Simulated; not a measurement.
Runs of the program on CrTe2. The structure is trigonal, space group P-3m1 (No. 164). Conventional cell: a = 3.863 Å, b = 3.863 Å, c = 6.200 Å, α = 90.00°, β = 90.00°, γ = 120.00°. Te (site symmetry 3m) is surrounded by 3 Cr at 2.71 Å. Cr (site symmetry -3m) has 6 Te at 2.71 Å as nearest neighbours. The cell is a database's computed one.

```tsv
task	level	spin	cutoff (eV)	basis error allowed	gap on the mesh (eV)	pressure (GPa)	moment (μB)	largest force (eV/Å)
single point	PBEsol	collinear, ferromagnetic start	258	0.001 eV/atom	none	-3.8	2.52	0.24
band structure	LDA	collinear, ferromagnetic start	239	0.002 eV/atom	-	(a)	2.49	0.43
band structure	PBEsol	collinear, ferromagnetic start	238	0.002 eV/atom	-	-3.8	2.52	0.24
band structure	r2SCAN	collinear, ferromagnetic start	238	0.002 eV/atom	-	0.0	2.57	0.05
single point	PBEsol	off	238	0.002 eV/atom	none	(c)	-	(b)
```

Alike in all rows: potentials or basis all-electron LAPW, scalar-relativistic; cell as given; k mesh 8 × 8 × 5; smearing fermi-dirac 0.05 eV.

Task: Estimate the missing entries.

Result: (a) -5.9; (b) 0.30; (c) -8.1.

Caveats: a cell with one magnetic atom can't hold antiferromagnetic order, which such compounds often take (some runs); this functional lacks dispersion, which binds the layers, so the pressure and a relaxed spacing across them are unreliable (some runs).

A k mesh can miss the band edges, and the runs leave out spin-orbit coupling on Te.

A gap of «none» marks a metal or a gap under the smearing width.

Not every run made on this cell is shown here.

Wall-clock times with 3 atoms in the input: LDA band structure, 24 s; PBEsol single point (2 runs), 24 to 25 s each; PBEsol band structure, 25 s; r2SCAN band structure, 39 s. They ran on 4 threads of Arm Neoverse V1 or Intel Xeon at 2.5 GHz (Skylake/Cascade Lake). Each time covers all that its run computed. The hosts were shared, so the times are rough. The program was a development build.
